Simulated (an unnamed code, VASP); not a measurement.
Ca: VASP beside the unnamed code

The input INCAR:

```
PREC     = Accurate       # precision mode
ENCUT    = 600            # plane-wave cutoff, eV
EDIFF    = 1E-6           # SCF threshold, eV
ISMEAR   = 0              # smearing method
SIGMA    = 0.1            # smearing width, eV
LREAL    = F              # projectors in reciprocal space
LASPH    = T              # aspherical terms in the spheres
NELM     = 100            # most SCF steps
ALGO     = Normal         # electronic algorithm
ISIF     = 3              # what is computed and relaxed
LWAVE    = F              # write WAVECAR
LCHARG   = F              # write CHGCAR
GGA      = PE             # functional
IBRION   = 2              # ionic algorithm
NSW      = 80             # ionic steps
EDIFFG   = -0.05          # ionic threshold
```

Contents of KPOINTS:

```
Automatic mesh
0
Gamma
  6 6 4
```

File POSCAR:

```
Ca
1.0
    3.3997490623      0.0000000000      0.0000000000
   -1.6998745311      2.9442690544      0.0000000000
    0.0000000000      0.0000000000      5.3442299361
Ca
2
Direct
    0.3333333333      0.6666666667      0.7500000000
    0.6666666667      0.3333333333      0.2500000000
```

Input for the unnamed code:

```yaml
crystal:
  lattice:
    - [3.3997490623, 0.0, 0.0]
    - [-1.6998745311, 2.9442690544, 0.0]
    - [0.0, 0.0, 5.3442299361]
  atoms:
    - { symbol: Ca, position: [0.3333333333, 0.6666666667, 0.75] }
    - { symbol: Ca, position: [0.6666666667, 0.3333333333, 0.25] }
basis:
  ecutwfc: 420
kpoints:
  mp_grid: { grid: [6, 6, 4] }
hamiltonian:
  xc: pbe
scf:
  occupations: { method: gaussian, width: 0.1 }
output:
  forces: true
  stress: true
  eigenvalues: true
relax:
  adjacent_minimum: "off"
  f_tol: 0.05
  max_steps: 60
  cell: { stress_tol: 0.5 }
```

Alike in both runs: task relaxation of cell and atoms; functional PBE; k mesh 6 × 6 × 4; occupations gaussian, width 0.1 eV; no spin polarisation.

|  | VASP | unnamed code |
| --- | --- | --- |
| version | VASP 6.6.1 | unnamed code |
| potentials or method | VASP PAW PBE potentials, release 64 (Ca_sv) | scalar-relativistic, plane waves, PAW |
| plane-wave cutoff (eV) | 600 | 420 |
| valence electrons in the cell | 20 | 20 |

```csv
,VASP,unnamed code,unnamed code less VASP
"gap on the k mesh at the Fermi level, each at its own relaxed structure (eV)",none,none,-
relaxed volume (Å³/atom),42.35,42.26,-0.089
relaxed cell length with the largest relative difference (Å),6.511,6.432,-0.0786
energy change over the relaxation (meV/atom),-584,-581,+2.7
```

A gap of «none» marks a metal or a gap that the smearing closes.

Caveats: the volume moved by over 15 %.

Run times:

- unnamed code: 6.5 s of wall time on 1 thread of an Intel Xeon Platinum 8488C (Sapphire Rapids), started by `dft run input.yaml --threads 1 --pin off --max-ram 2560MiB --backend cpu --events-out ev --progress --plain --runs-dir out`.

Each time is that of a single run on a shared host, so it is rough. The unnamed code's time covers its whole relaxation, of 8 steps. The unnamed code was a development build. These times show the scale of the cost.
